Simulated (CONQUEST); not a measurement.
# Sn (Fd-3m) in CONQUEST: further runs

Runs on Sn. Level: PBE. Tasks: single point.

Program: CONQUEST 1.3. These are calculated values, not measurements. Logs are shortened: lines on timing, memory, paths and dates and some standing lists are left out, and cuts for length are marked.

## 1. Starting point

The structure is cubic, space group Fd-3m (No. 227). Conventional cell: a = 6.467 Å, b = 6.467 Å, c = 6.467 Å, α = 90.00°, β = 90.00°, γ = 90.00°. Sn (site symmetry -43m) is surrounded by 4 Sn at 2.80 Å.

This isn't the form of Sn at room conditions, which is tetragonal (white tin).

## 2. Single point, PBE

Conquest_input reads:

```
IO.Title Sn
IO.Coordinates coords.dat
IO.FractionalAtomicCoords T
IO.Iprint 2
IO.Iprint_init 1
General.NumberOfSpecies 1
General.PseudopotentialType hamann
AtomMove.TypeOfRun static
AtomMove.FullStress T
Grid.GridCutoff 120
DM.SolutionMethod diagon
Diag.MPMesh T
Diag.GammaCentred T
Diag.MPMeshX 1
Diag.MPMeshY 1
Diag.MPMeshZ 1
Diag.kT 0.00183747
minE.SCTolerance 1e-6
SC.MaxIters 100
IO.AtomChargeOutput T
%block ChemicalSpeciesLabel
1 118.710 Sn
%endblock
```

coords.dat reads:

```
    8.6410320509     0.0000000000     0.0000000000
    0.0000000000     8.6410320509     0.0000000000
    0.0000000000     0.0000000000    12.2202647181
4
  0.0000000000   0.5000000000   0.2500000000 1 T T T
  0.5000000000   0.0000000000   0.7500000000 1 T T T
  0.0000000000   0.0000000000   0.5000000000 1 T T T
  0.5000000000   0.5000000000   0.0000000000 1 T T T
```

Potentials or basis: PseudoDojo NC PBE, SZP, grid cutoff 120 Ha.

Run with:

```console
> Conquest
```

Log:

```text
Simulation cell dimensions:     8.6410 a0 x     8.6410 a0 x    12.2203 a0

      Atomic coordinates (a0)
         Atom         X         Y         Z  Species
            1    0.0000    4.3205    3.0551        1
            2    4.3205    0.0000    9.1652        1
            3    0.0000    0.0000    6.1101        1
            4    4.3205    4.3205    0.0000        1

         Monkhorst-Pack mesh:   1 x   1 x   1 gamma-centred
        This calculation includes non-local pseudopotentials,
         with a maximum core radius of      7.58370955

    Job title: Sn
    Job to be run: static calculation

[... 5 lines left out ...]
      Using Fermi-Dirac smearing

    Integration grid size:     48 x   48 x   64

    Integration grid spacing:  0.180 a0 x 0.180 a0 x 0.191 a0

    Number of species:  1
    --------------------------------------------------------
    |   #  mass (au)  Charge (e)  SF Rad (a0)  NSF  Label  |
    --------------------------------------------------------
    |   1    118.710      14.000        7.829   14  Sn     |
    --------------------------------------------------------
          SCF tolerance:                 0.00000100
          SCF iterations:               100

    The functional used will be GGA PBE96

           radial cut-off to be used is taken to be max PAO cut-off radius for this species:    7.583710

           greatest ang. mom. for making density from PAOs:  2
    Minimum blocs/proc is     2304. Maximum blocs/proc is     2304
    set_atom_dens: In set_atomic_density, electrons :      56.000000000000
 matrix_size & matrix_size_padH =           56          56

    Screened ion int: energy:    -235.421754200077 Ha

    new_SC_potl: Starting.  Tolerance:  0.10000E-05

    PulayMixSC: Starting Pulay mixing, A_up =  0.500 A_dn =  0.500
    PulayMixSC: Spin non-polarised calculation.
          Harris-Foulkes Energy            :      -314.651174989044421 Ha
          GroundState Energy (E-(1/2)TS)   :      -314.654686276193729 Ha
          Free Energy (E-TS)               :      -314.658197563343037 Ha
          DFT Total Energy                 :      -314.643271808989709 Ha
          Total number of electrons        :        55.999999999998437
    PulayMixSC: Pulay iteration     1 residual:              0.15059E-02
          Harris-Foulkes Energy            :      -314.645366065646897 Ha
          GroundState Energy (E-(1/2)TS)   :      -314.648867603008625 Ha
          Free Energy (E-TS)               :      -314.652369140370354 Ha
          DFT Total Energy                 :      -314.644572976575489 Ha
          Total number of electrons        :        56.000017175691788
    PulayMixSC: Pulay iteration     2 residual:              0.64689E-03
          Harris-Foulkes Energy            :      -314.644748663270889 Ha
          GroundState Energy (E-(1/2)TS)   :      -314.648247512197997 Ha
          Free Energy (E-TS)               :      -314.651746361125106 Ha
          DFT Total Energy                 :      -314.644743658861330 Ha
          Total number of electrons        :        56.000035732404392
    PulayMixSC: Pulay iteration     3 residual:              0.65907E-04
          Harris-Foulkes Energy            :      -314.644744494224938 Ha
          GroundState Energy (E-(1/2)TS)   :      -314.648245334688795 Ha
          Free Energy (E-TS)               :      -314.651746175152653 Ha
          DFT Total Energy                 :      -314.644744458569562 Ha
          Total number of electrons        :        56.000039476988036
    PulayMixSC: Pulay iteration     4 residual:              0.59831E-05
          Harris-Foulkes Energy            :      -314.644744518795619 Ha
          GroundState Energy (E-(1/2)TS)   :      -314.648245434220883 Ha
          Free Energy (E-TS)               :      -314.651746349646146 Ha
          DFT Total Energy                 :      -314.644744512567684 Ha
          Total number of electrons        :        56.000038815420716
    PulayMixSC: Pulay iteration     5 residual:              0.16955E-05
          Harris-Foulkes Energy            :      -314.644744497251850 Ha
          GroundState Energy (E-(1/2)TS)   :      -314.648245401945587 Ha
          Free Energy (E-TS)               :      -314.651746306639325 Ha
          DFT Total Energy                 :      -314.644744497247700 Ha
          Total number of electrons        :        56.000039496929226
    PulayMixSC: Pulay iteration     6 residual:              0.28643E-07
    PulayMixSC: Reached SCF tolerance of  0.28643E-07 after      6 iterations
      | Number of electrons      =        56.000039
      |* band energy as 2Tr[K.H] =       -41.418096503343243 Ha
      |  screened ion-ion energy =      -235.421754200076521 Ha
      |  Ha correction           =         0.009638338127381 Ha
      |  XC correction           =       -37.814532362702053 Ha
      | GS Energy as E-(1/2)TS   =      -314.648245401945587 Ha
      | Free Energy as E-TS      =      -314.651746306639325 Ha
      |* Harris-Foulkes energy   =      -314.644744497251850 Ha
      |* DFT total energy        =      -314.644744497247700 Ha
      |  estimated accuracy      =        -0.000000000004150 Ha

    force: Forces on atoms (Ha/a0)
    force:  Atom   X              Y              Z
    force:     1  -0.0000000000  -0.0000000000  -0.0000000000
    force:     2  -0.0000000000  -0.0000000000  -0.0000000000
    force:     3   0.0000000000   0.0000000000   0.0000000000
    force:     4   0.0000000000   0.0000000000  -0.0000000000

    force: Maximum force :        0.00000000(Ha/a0) on atom         3 in z direction
    force: Force Residual:        0.00000000 Ha/a0
    force: Total stress:        -38.53766196     0.00000000     0.00000000 GPa
                             0.00000000   -38.53766196    -0.00000000
                             0.00000000    -0.00000000   -31.03093420
    force: Average pressure:     36.03541937 GPa

    force: Finished force
    get_E_and_F: Change in energy during last step of electronic optimisation:  0.21544E-07

    BIBLIOGRAPHY: Please consider citing the following references in the conquest.bib file

    CONQUEST:         Bowler2002pt, Miyazaki2004, Nakata2020
    Basis:            Bowler2019
    DM:               Bowler:2006xr
    Pseudopotentials: Hamann2013, Bowler2019
    XC functional:    Perdew1996
```

Wall time 17 s (1 thread of Intel Xeon 6975P-C (Granite Rapids), shared host); peak memory 0.7 GiB.

These settings aren't checked as converged: the numbers below hold their error.

Results:

- Free energy: -8562.1102 eV
- Pressure: 36.0 GPa

Caveat: the k mesh is coarse (spacing up to 1.37 Å⁻¹), so the values aren't converged; the atomic basis is small; the mesh shows a gap though the element is a metal; the result breaks the symmetry of the cell; the pressure on the cell as given is tens of GPa; the basis of atomic orbitals isn't converged, which shifts pressures, moduli and gaps; the run breaks the cell's symmetry a little.

## 3. Single point, PBE

Conquest_input, as its differences from that of step 2:

```diff
@@ -13,4 +13,4 @@
 Diag.GammaCentred T
-Diag.MPMeshX 1
-Diag.MPMeshY 1
+Diag.MPMeshX 2
+Diag.MPMeshY 2
 Diag.MPMeshZ 1
```

coords.dat is that of step 2.

Potentials or basis: PseudoDojo NC PBE, SZP, grid cutoff 120 Ha.

Run with:

```console
> Conquest
```

Log:

```text
Simulation cell dimensions:     8.6410 a0 x     8.6410 a0 x    12.2203 a0

      Atomic coordinates (a0)
         Atom         X         Y         Z  Species
            1    0.0000    4.3205    3.0551        1
            2    4.3205    0.0000    9.1652        1
            3    0.0000    0.0000    6.1101        1
            4    4.3205    4.3205    0.0000        1

         Monkhorst-Pack mesh:   2 x   2 x   1 gamma-centred
        This calculation includes non-local pseudopotentials,
         with a maximum core radius of      7.58370955

    Job title: Sn
    Job to be run: static calculation

[... 5 lines left out ...]
      Using Fermi-Dirac smearing

    Integration grid size:     48 x   48 x   64

    Integration grid spacing:  0.180 a0 x 0.180 a0 x 0.191 a0

    Number of species:  1
    --------------------------------------------------------
    |   #  mass (au)  Charge (e)  SF Rad (a0)  NSF  Label  |
    --------------------------------------------------------
    |   1    118.710      14.000        7.829   14  Sn     |
    --------------------------------------------------------
          SCF tolerance:                 0.00000100
          SCF iterations:               100

    The functional used will be GGA PBE96

           radial cut-off to be used is taken to be max PAO cut-off radius for this species:    7.583710

           greatest ang. mom. for making density from PAOs:  2
    Minimum blocs/proc is     2304. Maximum blocs/proc is     2304
    set_atom_dens: In set_atomic_density, electrons :      56.000000000000
 matrix_size & matrix_size_padH =           56          56

    Screened ion int: energy:    -235.421754200077 Ha

    new_SC_potl: Starting.  Tolerance:  0.10000E-05

    PulayMixSC: Starting Pulay mixing, A_up =  0.500 A_dn =  0.500
    PulayMixSC: Spin non-polarised calculation.
          Harris-Foulkes Energy            :      -315.083117053877629 Ha
          GroundState Energy (E-(1/2)TS)   :      -315.083994876528436 Ha
          Free Energy (E-TS)               :      -315.084872699179186 Ha
          DFT Total Energy                 :      -315.068318275454317 Ha
          Total number of electrons        :        55.999999999998437
    PulayMixSC: Pulay iteration     1 residual:              0.13556E-02
          Harris-Foulkes Energy            :      -315.073751794923282 Ha
          GroundState Energy (E-(1/2)TS)   :      -315.074627834357898 Ha
          Free Energy (E-TS)               :      -315.075503873792570 Ha
          DFT Total Energy                 :      -315.072616550711530 Ha
          Total number of electrons        :        56.000042273688649
    PulayMixSC: Pulay iteration     2 residual:              0.50638E-03
          Harris-Foulkes Energy            :      -315.073017331710275 Ha
          GroundState Energy (E-(1/2)TS)   :      -315.073891153287605 Ha
          Free Energy (E-TS)               :      -315.074764974864934 Ha
          DFT Total Energy                 :      -315.073034872560925 Ha
          Total number of electrons        :        56.000073564929764
    PulayMixSC: Pulay iteration     3 residual:              0.10880E-03
          Harris-Foulkes Energy            :      -315.073037510879487 Ha
          GroundState Energy (E-(1/2)TS)   :      -315.073910798619011 Ha
          Free Energy (E-TS)               :      -315.074784086358477 Ha
          DFT Total Energy                 :      -315.073037401874785 Ha
          Total number of electrons        :        56.000082974152953
    PulayMixSC: Pulay iteration     4 residual:              0.49508E-05
          Harris-Foulkes Energy            :      -315.073037433526054 Ha
          GroundState Energy (E-(1/2)TS)   :      -315.073910807625339 Ha
          Free Energy (E-TS)               :      -315.074784181724681 Ha
          DFT Total Energy                 :      -315.073037380174014 Ha
          Total number of electrons        :        56.000081937491345
    PulayMixSC: Pulay iteration     5 residual:              0.20575E-05
          Harris-Foulkes Energy            :      -315.073037602202703 Ha
          GroundState Energy (E-(1/2)TS)   :      -315.073910979148252 Ha
          Free Energy (E-TS)               :      -315.074784356093801 Ha
          DFT Total Energy                 :      -315.073037601715896 Ha
          Total number of electrons        :        56.000082358630202
    PulayMixSC: Pulay iteration     6 residual:              0.19355E-06
    PulayMixSC: Reached SCF tolerance of  0.19355E-06 after      6 iterations
      | Number of electrons      =        56.000082
      |* band energy as 2Tr[K.H] =       -43.236138493626804 Ha
      |  screened ion-ion energy =      -235.421754200076521 Ha
      |  Ha correction           =         1.451123862034516 Ha
      |  XC correction           =       -37.866265171949244 Ha
      | GS Energy as E-(1/2)TS   =      -315.073910979148252 Ha
      | Free Energy as E-TS      =      -315.074784356093801 Ha
      |* Harris-Foulkes energy   =      -315.073037602202703 Ha
      |* DFT total energy        =      -315.073037601715896 Ha
      |  estimated accuracy      =        -0.000000000486807 Ha

    force: Forces on atoms (Ha/a0)
    force:  Atom   X              Y              Z
    force:     1   0.0000000000   0.0000000000  -0.0000000000
    force:     2  -0.0000000000  -0.0000000000  -0.0000000000
    force:     3   0.0000000000  -0.0000000000  -0.0000000000
    force:     4   0.0000000000   0.0000000000  -0.0000000000

    force: Maximum force :        0.00000000(Ha/a0) on atom         1 in z direction
    force: Force Residual:        0.00000000 Ha/a0
    force: Total stress:        -11.96120621     0.00000000     0.00000000 GPa
                             0.00000000   -11.96120621     0.00000000
                             0.00000000     0.00000000   -10.54332697
    force: Average pressure:     11.48857980 GPa

    force: Finished force
    get_E_and_F: Change in energy during last step of electronic optimisation: -0.16868E-06

    BIBLIOGRAPHY: Please consider citing the following references in the conquest.bib file

    CONQUEST:         Bowler2002pt, Miyazaki2004, Nakata2020
    Basis:            Bowler2019
    DM:               Bowler:2006xr
    Pseudopotentials: Hamann2013, Bowler2019
    XC functional:    Perdew1996
```

Wall time 19 s (1 thread of Intel Xeon 6975P-C (Granite Rapids), shared host); peak memory 0.7 GiB.

These settings aren't checked as converged: the numbers below hold their error.

What came out:

```yaml
Free_energy: -8573.6217 eV
Pressure: 11.5 GPa
Band_gap_on_the_k_mesh: none (metal or under the smearing width)
```

Caveat: the k mesh is coarse (spacing up to 0.97 Å⁻¹), so the values aren't converged; the atomic basis is small; the basis of atomic orbitals isn't converged, which shifts pressures, moduli and gaps; the run breaks the cell's symmetry a little.

## 4. Single point, PBE

Conquest_input, as its differences from that of step 3:

```diff
@@ -15,3 +15,3 @@
 Diag.MPMeshY 2
-Diag.MPMeshZ 1
+Diag.MPMeshZ 2
 Diag.kT 0.00183747
```

coords.dat is that of step 3.

Run with:

```console
> Conquest
```

Wall time 19 s (1 thread of Intel Xeon 6975P-C (Granite Rapids), shared host); peak memory 0.7 GiB.

The run converged, but some of its settings lie outside the range that counts as converged, so its numbers aren't taken as properties of the crystal.

Results:

- Free energy: -8573.6827 eV
- Pressure: 9.6 GPa
- Band gap on the k mesh: none (metal or under the smearing width)

Caveat: the k mesh is coarse (spacing up to 0.69 Å⁻¹), so the values aren't converged; the atomic basis is small; the result breaks the symmetry of the cell; the basis of atomic orbitals isn't converged, which shifts pressures, moduli and gaps; the run breaks the cell's symmetry a little.

## 5. The reference run

An earlier run on the cell as given: functional PBE; potentials or basis PseudoDojo NC PBE, DZP, grid cutoff 120 Ha; k mesh 6 × 6 × 4; occupations fermi-dirac, width 0.05 eV; no spin polarisation.

* Pressure: 3.7 GPa
* Band gap on the k mesh: none (metal or under the smearing width)
